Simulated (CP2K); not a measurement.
The system is CSO.

```xyz
3
Lattice="4.3083 0.0000 0.0000 -0.7286 4.2463 0.0000 -0.7286 -0.8642 4.1574" Properties=species:S:1:pos:R:3 pbc="T T T"
S     1.5425    1.8297    2.2492
O     2.8269    3.3533    4.1220
C     2.2744    2.6979    3.3164
```

The cell comes from a database or a generator and needn't be the stable form of this composition.

- Program: CP2K 2026.2
- Task: single point
- Functional: PBE
- Potentials or basis: POTENTIAL_UZH S GTH-PBE-q6, O GTH-PBE-q6, C GTH-PBE-q4; TZVP-MOLOPT-PBE-GTH basis
- Density cutoff: 8163 eV
- k mesh: 7 × 7 × 7
- Occupations: fermi-dirac, width 0.05 eV
- Spin: no spin polarisation

On this cell: pressure 0.8 GPa; largest force 0.526 eV/Å; band gap on the k mesh 4.95 eV, indirect (least direct gap 5.06 eV).

The same run follows on a disturbed copy (atoms moved at random, drawn with an rms of 0.05 Å):

```
CELL_PARAMETERS angstrom
4.30834 0.00000 0.00000
-0.72857 4.24629 0.00000
-0.72857 -0.86423 4.15741
ATOMIC_POSITIONS crystal
S 0.53721 0.54183 0.53875
O 0.98830 0.99803 0.99781
C 0.80369 0.80745 0.79619
```

Task: What does the disturbed cell give?

Result: The energy moves by +7.6 meV/atom; pressure -0.6 GPa; largest force 1.766 eV/Å; band gap on the k mesh 4.71 eV, indirect (least direct gap 4.83 eV).

Forces in eV/Å, atoms in the order of the input:
```
S    0.645  0.699  0.650
O    0.337  0.418  0.313
C   -1.038 -1.089 -0.926
```

Stress tensor (GPa, compression positive):
```
-0.38 -0.72 -0.78
-0.72 -0.56 -0.91
-0.78 -0.91 -0.76
```

Caveats: an odd mesh through Γ misses points on the zone boundary, where band edges often lie; the basis of atomic orbitals isn't converged, which shifts pressures, moduli and gaps.

Time and hardware: of two timed runs behind this (PBE single point; inputs of 3 atoms), the shorter took 12 s of wall time and the longer 20 s, on one thread of Arm Neoverse V1. Launch command: `OMP_NUM_THREADS=1 cp2k.psmp -i cso_scf.inp -o cso_scf.out`. The hosts were shared, so the times are rough.
